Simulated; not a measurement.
Crystal: BiClO.

```
CELL_PARAMETERS angstrom
3.88551 0.00000 0.00000
0.00000 3.88551 0.00000
0.00000 0.00000 7.34890
ATOMIC_POSITIONS crystal
Bi 0.00000 0.50000 0.67096
Bi 0.50000 0.00000 0.32904
Cl 0.50000 0.00000 0.85280
Cl 0.00000 0.50000 0.14720
O 0.50000 0.50000 0.50000
O 0.00000 0.00000 0.50000
```

Program: an electronic-structure code. Alike in all runs: task band structure; potentials or basis built-in PAW; cell as given.

Question: Order these runs on this cell by their pressure, lowest first.
A. level PBEsol; spin off; k mesh 6 × 6 × 4; cutoff (eV) 420; smearing fixed; level pbesol; run kind scf
B. level LDA; spin off; k mesh 7 × 7 × 4; cutoff (eV) 420; smearing fermi-dirac 0.05 eV; points for each segment of the path 14
C. level BLYP; spin off; k mesh 7 × 7 × 4; cutoff (eV) 420; smearing fermi-dirac 0.05 eV; points for each segment of the path 14
D. level r2SCAN; spin SOC, no magnetisation; k mesh 5 × 5 × 3; cutoff (eV) 500; smearing fermi-dirac 0.05 eV; points for each segment of the path 14

Answer: B (-3.1 GPa), A (-0.2 GPa), D (1.6 GPa), C (8.6 GPa).

Caveats: the PAW data sets come from PBE, with cores solved anew for the run's functional, which leaves a small shift of forces and pressure; the potentials were made for another functional, which shifts forces and pressure (some runs).

Not every run made on this cell is shown here.

Wall times with 6 atoms in the input: PBEsol band structure, 3.7 s; LDA band structure, 22 s; BLYP band structure, 22 s; r2SCAN band structure with spin-orbit coupling, 4.6 min. They ran on 2 threads of various AMD EPYC, Arm Neoverse and Intel Xeon processors. Each time covers all that its run computed. The hosts were shared, and the program was a development build.
